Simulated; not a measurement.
Free-standing sheet of PbI2, relaxed with PBE+D3(BJ):

```
CELL_PARAMETERS angstrom
4.55186 0.00000 0.00000
-2.27593 3.94203 0.00000
0.00000 0.00000 33.57691
ATOMIC_POSITIONS crystal
I 0.33333 0.66667 0.44327
Pb 0.66667 0.33333 0.50000
I 0.00000 0.00000 0.55673
```

All runs: unnamed code, plane waves and PAW. First level: PBE+D3(BJ), scalar-relativistic. Settings: cutoff 420 eV, Γ-centred mesh 6×6×1 on the computed 3-atom cell, Gaussian smearing of 0.02 eV; no spin polarisation. The sheet is isolated along c (Coulomb cut-off).

For this level, the band gap on the sampled k points is 2.59 eV, the least direct gap is 2.93 eV and the ionisation potential from the Kohn-Sham band edge is 6.33 eV. The electron affinity from the Kohn-Sham band edge is 3.74 eV.

**Question.** What does PBE+D3(BJ) with spin-orbit coupling give at the same atoms (6×6×1 mesh, 420 eV)?

**Answer.** Band gap on the sampled k points 1.81 eV; least direct gap 2.04 eV; ionisation potential from the Kohn-Sham band edge 6.18 eV; electron affinity from the Kohn-Sham band edge 4.37 eV.

PbI2 comes from a database of computed cells and wasn't matched to a measured crystal.

Spin-orbit coupling narrows the gap by 0.78 eV: against the vacuum the valence top moves by +0.15 eV and the conduction bottom by -0.63 eV.

Wall time of the runs with 3 atoms in the input: PBE+D3(BJ) single point, 11 s; PBE+D3(BJ) single point with spin-orbit coupling, 57 s. They ran on 4 threads of Intel Xeon Platinum 8488C (Sapphire Rapids). Each time covers all that its run computed. The hosts were shared with other jobs. The program was a development build.
